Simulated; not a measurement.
## GaAs: single point with PBE

GaAs:

```
As Ga
1.0
     3.99359    0.00000    0.00000
    -1.99680    3.45855    0.00000
     0.00000    0.00000    6.58611
As Ga
2 2
Direct
  0.66667 0.33333 0.87402
  0.33333 0.66667 0.37402
  0.66667 0.33333 0.49998
  0.33333 0.66667 0.99998
```

Measurements of this composition are mostly on another form, of space group No. 216.

```yaml
Program: an electronic-structure code
Task: single point
Functional: PBE
Potentials_or_basis: built-in PAW
Cutoff: "420 eV (not typed: the program's choice for these potentials)"
k_mesh: 8 × 8 × 4
Occupations: gaussian, width 0.022 eV
Spin: no spin polarisation
```

```
Pressure               : 2.7 GPa
Largest force          : 0.014 eV/Å
Band gap on the k mesh : 0.47 eV, direct
```

Forces in eV/Å, atoms in the order of the input:
```
As   0.000  0.000 -0.014
As   0.000  0.000 -0.014
Ga   0.000  0.000  0.014
Ga   0.000  0.000  0.014
```

Stress tensor (GPa, compression positive):
```
2.78 0.00 0.00
0.00 2.78 0.00
0.00 0.00 2.66
```

Levels at points of the mesh, in eV from the valence-band top:
```
             k point  band 25  band 26  band 27  band 28  band 29  band 30  band 31  band 32
  (0.00, 0.00, 0.00)    -1.24    -0.18     0.00     0.00     0.47     0.71     3.49     3.49
 (0.00, 0.00, -0.50)    -0.71    -0.71    -0.71    -0.71     1.44     1.44     4.31     4.31
 (0.00, -0.50, 0.00)    -4.11    -2.72    -2.41    -1.22     1.33     2.29     3.79     4.56
(0.00, -0.50, -0.50)    -2.21    -2.21    -2.09    -2.09     1.29     1.29     2.92     2.92
```

Run time: 7.1 s on 2 threads of Intel(R) Xeon(R) Processor @ 2.50GHz (Skylake/Cascade Lake), on a shared host, peak memory 0.39 GiB.

A k mesh can miss the band edges. As with any semilocal functional, this PBE gap is likely too small.
